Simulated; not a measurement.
**How much does the functional matter for the cell of Ca$_{4}$Sb$_{2}$O?**

The starting cell is an entry of the Crystallography Open Database (1980):

```
Ca Sb O
1.0
    -2.33850    2.33850    8.17100
     2.33850   -2.33850    8.17100
     2.33850    2.33850   -8.17100
Ca Sb O
4 2 1
Direct
  0.50000 0.00000 0.50000
  0.00000 0.50000 0.50000
  0.33320 0.33320 0.00000
  0.66680 0.66680 0.00000
  0.13870 0.13870 0.00000
  0.86130 0.86130 0.00000
  0.50000 0.50000 0.00000
```

Atoms and cell were relaxed at zero pressure with plane-wave PAW DFT (one set of PAW datasets, made under PBE, for all functionals; 420 eV; 6×6×6 Γ-centred mesh, fermi-dirac occupations of width 0.020 eV; no spin polarisation, no spin-orbit coupling, no dispersion correction), keeping the symmetry (I4/mmm, No. 139).

Question: How do the functionals compare with each other and with the entry?

Answer: The relaxed conventional cells:

```json
{"functional": "LDA", "a (Å)": "4.584", "c (Å)": "15.870", "volume (Å³/atom)": "23.82", "formation energy (eV/atom)": "-1.811"}
{"functional": "PBEsol", "a (Å)": "4.640", "c (Å)": "16.121", "volume (Å³/atom)": "24.79", "formation energy (eV/atom)": "-1.682"}
{"functional": "PBE", "a (Å)": "4.702", "c (Å)": "16.371", "volume (Å³/atom)": "25.85", "formation energy (eV/atom)": "-1.633"}
{"functional": "the entry", "a (Å)": "4.677", "c (Å)": "16.342", "volume (Å³/atom)": "25.53", "formation energy (eV/atom)": "–"}
```

LDA gives the smallest volume and PBE the largest, 8.6 % more, the usual order, since LDA overbinds and PBE's gradient terms loosen the lattice. Against the entry's volume: LDA -6.7 %, PBEsol -2.9 %, PBE +1.2 %; PBE comes nearest. The formation energies span 0.18 eV an atom, lowest under LDA.

Caveats: each relaxation keeps the start's symmetry, so a distorted cell may lie lower; computed cells are at 0 K with fixed nuclei, while the entry holds thermal expansion, often some tenths of a per cent in volume and more in soft crystals; formation energies are at zero smearing against the elements' usual phases under the same functional, gases as free molecules, uncorrected.

Run times: 4 timed runs behind this (inputs of 7 atoms) took 38 to 50 s of wall time each, on 2 threads of Arm Neoverse V2. Launch command: `dft run input.yaml --threads 2 --pin off --max-ram 5632MiB --backend cpu --events-out ev --progress --plain --runs-dir out`. The hosts were shared with other jobs. The program was a development build.
